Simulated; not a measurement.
# CsCdF3 (Pm-3m) under several functionals

**Experimental background.**

From “High pressure structural study of fluoro perovskite CsCdF3 upto 60 GPa: A combined experimental and theoretical study”, 2009, arxiv:0905.3988, for a powder of CsCdF3 at 300 K: lattice constant a 4.4669 ± 0.0007 Å.

Plane-wave DFT with scalar-relativistic PAW potentials. The same structure was relaxed (cell and atoms, symmetry kept) in separate runs at each level. Whether it is the stable form of this composition wasn't checked. No spin polarisation.

| level | cutoff (eV) | k mesh | V (Å³/atom) | a (Å) | gap (eV) | B0 (GPa) |
| --- | --- | --- | --- | --- | --- | --- |
| LDA | 420 | 6×6×6 | 16.805 | 4.380 | 3.21 | – |
| PBE+D3(BJ) | 420 | 6×6×6 | 18.481 | 4.521 | 3.33 | – |
| PBE | 420 | 6×6×6 | 18.879 | 4.553 | 3.28 | 53 |

Question: Where does PBEsol (420 eV, k mesh 6×6×6) fall?

Answer: V (Å³/atom) 17.773, a (Å) 4.462, gap (eV) 3.23. Its volume is between those of LDA and PBE+D3(BJ). The usual order of volumes, LDA < PBEsol < PBE, holds here (16.805, 17.773, 18.879 Å³/atom). As a rule LDA overbinds; PBEsol, built on the gradient expansion of slowly varying densities, lies between LDA and PBE; PBE's stronger gradient term for exchange weakens bonds. Adding D3 to PBE changes the volume by -2.1 %; the term is attractive, so it pulls cells in. In ionic crystals its C6 for cations, set by coordination number and not by charge, is often too large, so it can pull in too far. Each gap belongs to its own cell, so it mixes the functional's effect with that of the volume; gaps are the least found on the k mesh or on a band path.

For PBE: Against the measured lattice constant a of CsCdF3, 4.4669 Å (300 K; powder; “High pressure structural study of fluoro perovskite CsCdF3 upto 60 GPa: A combined experimental and theoretical study”, 2009, arxiv:0905.3988), the calculated 4.553 Å is off by +1.9 %. The calculations are for 0 K without zero-point motion.

Spin-orbit coupling is left out, which matters for the bands of heavy elements.

Symmetry holds off the tilts and polar distortions that many cubic perovskites undergo.

Wall times with 5 atoms in the input, where recorded: PBE single point (7 runs), 2.7 to 4.3 s each on one thread; PBEsol cell relaxation, 6 s on 2 threads; PBE+D3(BJ) cell relaxation, 8.9 s on 2 threads; LDA cell relaxation, 11 s on 2 threads; PBE cell relaxation, 22 s on one thread. They ran on various AMD EPYC, Arm Neoverse and Intel Xeon processors. Launch command of the longest: `dft run input.yaml --threads 1 --pin off --max-ram 2560MiB --backend cpu --events-out ev --progress --plain --runs-dir out`. The times give a sense of scale, and aren't a controlled comparison. The hosts were shared, so the times are rough. The program was a development build.
